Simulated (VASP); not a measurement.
A run of VASP 6.6.1 is set up as follows.

INCAR

```
SYSTEM = GaP
  PREC = Accurate
  ENCUT = 600
  EDIFF = 1E-6
  ISMEAR = -1
  SIGMA = 0.05
  LREAL = .False.
  LASPH = .True.
  NELM = 60
  ALGO = Normal
  ISIF = 3
  LWAVE = .False.
  LCHARG = .False.
  GGA = MK
  LUSE_VDW = .True.
  AGGAC = 0.0
  PARAM1 = 0.1234
  PARAM2 = 0.711357
  ZAB_VDW = -1.8867
  IBRION = 2
  NSW = 40
  EDIFFG = -0.02
```

Contents of KPOINTS:

```
regular mesh
0
Gamma
  8 8 4
  0 0 0
```

The input POSCAR:

```
GaP
1.0
    3.8417188846      0.0000000000      0.0000000000
   -1.9208594423      3.3270261483      0.0000000000
    0.0000000000      0.0000000000      6.3329327300
Ga P
2 2
Direct
    0.3333333333      0.6666666667      0.0000544900
    0.6666666667      0.3333333333      0.5000544900
    0.3333333333      0.6666666667      0.3739455100
    0.6666666667      0.3333333333      0.8739455100
```

Potentials or basis: VASP PAW PBE potentials, release 64 (Ga_d, P).

The run is started by

```bash
$ cat potpaw_PBE.64/Ga_d/POTCAR potpaw_PBE.64/P/POTCAR > POTCAR
$ mpirun -np 1 vasp_std > vasp.out
```

(1) Estimate the band gap on the k mesh.

(2) What does it give for the space group after relaxing (to 0.05 Å)?

(3) What does it give for the relaxed volume?

Answers

(1) 1.28 eV, direct.

(2) P6_3mc (No. 186).

(3) 20.53 Å³/atom.

Caveat: the PAW data sets were made with another functional, which shifts forces and pressure a little.

The rev-vdW-DF2 cell relaxation behind this (4 atoms in its input) took 2.6 min of wall time on one MPI rank of AMD EPYC 9R45 (Zen 5). The host was shared with other jobs.
